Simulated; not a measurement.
**K2NiO2 (I4/mmm): exact exchange against the cheap answer**

An exercise on one series of results from a longer session: the logs are not shown, and one member is left open.

Method: DFT at several levels, plane waves, PAW.

2 further runs of the same task are left out: 2 set aside as unsound or not needed. Runs told in other sessions of the task aren't counted.

### The structure to begin with

It takes space group I4/mmm (No. 139, tetragonal). The conventional cell has a = 3.927 Å, b = 3.927 Å, c = 13.008 Å, α = 90.00°, β = 90.00°, γ = 90.00°. K (site symmetry 4mm) is surrounded by 5 O at 2.71 to 2.80 Å. Around Ni (site symmetry 4/mmm) lie 2 O at 1.73 Å. O (site symmetry 4mm) has 1 Ni at 1.73 Å in its first shell of neighbours.

Coordinates:

```
CELL_PARAMETERS angstrom
-1.96346 1.96346 6.50412
1.96346 -1.96346 6.50412
1.96346 1.96346 -6.50412
ATOMIC_POSITIONS crystal
K 0.65862 0.65862 0.00000
K 0.34138 0.34138 0.00000
Ni 0.00000 0.00000 0.00000
O 0.86698 0.86698 0.00000
O 0.13302 0.13302 0.00000
```

An earlier run on this cell at PBE+U (U_eff = 6.2 eV on Ni 3d) gave 1.02 GPa at 20.060 Å³/atom (8×8×8 mesh), gap on the mesh 2.49 eV, spin moments in the atoms' spheres Ni 1.40; O 0.21 μB.

All runs below keep this geometry.

Levels to run, all on a 4×4×4 mesh: PBE with U = 6.2 eV on Ni 3d; PBE; HSE06 form (fraction 0.15, screening 0.1 Å⁻¹); r²SCAN50; PBE0; PBE0 form (fraction 0.3). Hardware: 4 threads of Arm Neoverse V2, shared host.

Set-up of the first run:

Input file input.yaml:

```yaml
crystal:
  lattice:
    - [-1.963455876, 1.963455876, 6.5041156927]
    - [1.963455876, -1.963455876, 6.5041156927]
    - [1.963455876, 1.963455876, -6.5041156927]
  atoms:
    - { symbol: K, position: [0.6586180105, 0.6586180105, 0.0] }
    - { symbol: K, position: [0.3413819895, 0.3413819895, 0.0] }
    - { symbol: Ni, position: [0.0, 0.0, 0.0], spin: 1.53 }
    - { symbol: O, position: [0.8669773308, 0.8669773308, 0.0] }
    - { symbol: O, position: [0.1330226692, 0.1330226692, 0.0] }
basis:
  ecutwfc: 420
  ecutrho_ratio: 4
kpoints:
  mp_grid: { grid: [4, 4, 4] }
hamiltonian:
  xc: pbe
  hubbard: { sites: [{ species: Ni, l: d, u_eff: 6.2 }] }
scf:
  occupations: { method: gaussian, width: 0.05 }
  lower_state_search: "off"
output:
  forces: true
  stress: true
  eigenvalues: true
  populations: true
  hubbard: { sites: [{ species: Ni, l: d }] }
  write_density: true
  write_potential: true
  elf: true
  volumetric_format: npy
magnetization:
  spin_polarized: true
checkpoint:
  read: start.run
  write: ck
  compress: false
  write_wavefunctions: false
  write_every: 100000
```

start.run is the folder with the converged state of an earlier run on this cell.

The run is started by

```sh
$ dft run input.yaml --threads 4 --pin off --max-ram 8192MiB --backend cpu --events-out ev --progress --plain --runs-dir out
```

Steps of the session up to this table: PBE with U = 6.2 eV on Ni 3d; PBE; HSE06 form (fraction 0.15, screening 0.1 Å⁻¹); r²SCAN50; PBE0; PBE0 form (fraction 0.3).

One of the session's tables, all rows but one given; the rest of the session is left out.

| level | gap on the mesh (eV) | largest spin moment (μB) |
| --- | --- | --- |
| PBE with U = 6.2 eV on Ni 3d | 2.49 | 1.40 |
| PBE | 0.73 | 1.21 |
| HSE06 form (fraction 0.15, screening 0.1 Å⁻¹) | 2.58 | 1.35 |
| r²SCAN50 | 7.36 | 1.65 |
| PBE0 | 4.40 | 1.44 |
| PBE0 form (fraction 0.3) | ? | ? |

Q: Estimate the row for PBE0 form (fraction 0.3) from the others.

**Answer.** gap on the mesh (eV): 5.24; largest spin moment (μB): 1.49. In the column «gap on the mesh (eV)» it lies between PBE0 (4.40) and r²SCAN50 (7.36).

Limits of these values: Gaps are over this coarse mesh alone, and total energies of different levels can't be compared. The program warned that the SCF threshold is loose for the stress of this hybrid run. Warnings in the runs' records: stability check not made, stress exchange threshold loose, stress scf threshold loose.

Run times: 7 timed runs behind this (inputs of 5 atoms) took 1.7 to 74 s of wall time each (median 44 s), on 4 threads of Arm Neoverse V2. Among them: PBE single point, 2.9 s; PBE+U fixed-volume relaxation, 38 s; PBE0 single point, 46 s; r2SCAN50 single point, 74 s. The times give a sense of scale, and aren't a controlled comparison. The machines were shared with other jobs. The program was a development build.
